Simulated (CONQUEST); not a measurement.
# TaP under changes of volume

One of the cells (15.788 Å³/atom); the others are scaled copies at fixed shape and fractional positions:

```
Ta P
1.0
     3.33000    0.00000    0.00000
     0.00000    3.33000    0.00000
     0.00000    0.00000   11.39000
Ta P
4 4
Direct
  0.00000 0.50000 0.25000
  0.50000 0.00000 0.75000
  0.00000 0.00000 0.00000
  0.50000 0.50000 0.50000
  0.00000 0.50000 0.75000
  0.50000 0.00000 0.25000
  0.00000 0.00000 0.50000
  0.50000 0.50000 0.00000
```

Measurements of this composition are mostly on another form, of space group No. 109.

* Program: CONQUEST 1.3
* Functional: PBE
* Potentials or basis: PseudoDojo NC PBE, DZP, grid of 32 × 32 × 108 points
* k mesh: 7 × 7 × 2
* Occupations: fermi-dirac, width 0.05 eV
* Spin: no spin polarisation

```csv
volume (Å³/atom),energy over the lowest point (meV/atom),pressure (GPa)
14.841,245.74,36.7
15.156,179.47,30.9
15.472,124.23,25.3
15.788,?,?
16.104,45.07,15.5
16.419,18.61,11.5
16.735,0.00,7.5
```

Problem. What does the run at 15.788 Å³/atom give?

Solution. Energy over the lowest point 79.69 meV/atom; pressure 20.0 GPa.

Worked out: A Birch-Murnaghan fit of order 3 (a polynomial in V^(-2/3)) to the other rows has no minimum within the range. It gives 79.93 meV/atom at 15.788 Å³/atom, against the run's 79.69, and -dE/dV = 20.0 GPa, against 20.0.

Energies are extrapolated to zero smearing.

Time and hardware: 7 timed runs behind this (PBE equation of state) took 53 to 58 s of wall time each (median 55 s), on one thread of AMD EPYC 9R45 (Zen 5). Launch command: `Conquest`. The hosts were shared, so the times are rough.
